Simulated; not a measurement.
Runs of the program on RuPbO3. It takes space group Pm-3m (No. 221, cubic). Conventional cell: a = 4.000 Å, b = 4.000 Å, c = 4.000 Å, α = 90.00°, β = 90.00°, γ = 90.00°. Pb (site symmetry m-3m) has 12 O at 2.83 Å as nearest neighbours. Around Ru (site symmetry m-3m) lie 6 O at 2.00 Å. O (site symmetry 4/mmm) has 2 Ru at 2.00 Å as nearest neighbours. The cell comes from a database or a generator and needn't be the stable form of this composition.

```tsv
level	gap on the mesh (eV)	pressure (GPa)
PBEsol	none	(a)
PBE	none	-2.5
BLYP	none	4.3
RPBE	none	1.8
revPBE	none	(b)
```

Alike in all rows: task band structure; potentials or basis built-in PAW; no spin polarisation; cell as given; k mesh 5 × 5 × 5; cutoff (eV) 420; smearing fermi-dirac 0.05 eV.

Q: Estimate the missing entries.

A: (a) -9.5; (b) 0.6.

Caveats: spin-orbit coupling is left out, which moves the levels of the heavy elements; the PAW data sets come from PBE, with cores solved anew for the run's functional, which leaves a small shift of forces and pressure (some runs).

A k mesh can miss the band edges, and the runs leave out spin-orbit coupling on Pb, Ru.

A gap of «none» marks a metal or a gap under the smearing width.

Wall time of the runs with 5 atoms in the input: PBEsol band structure, 4 s; revPBE band structure, 4 s; RPBE band structure, 4 s; PBE band structure, 5.6 s; BLYP band structure, 5.9 s. They ran on 2 threads of Arm Neoverse V1. The times give a sense of scale, and aren't a controlled comparison. The hosts were shared, so the times are rough. The program was a development build.
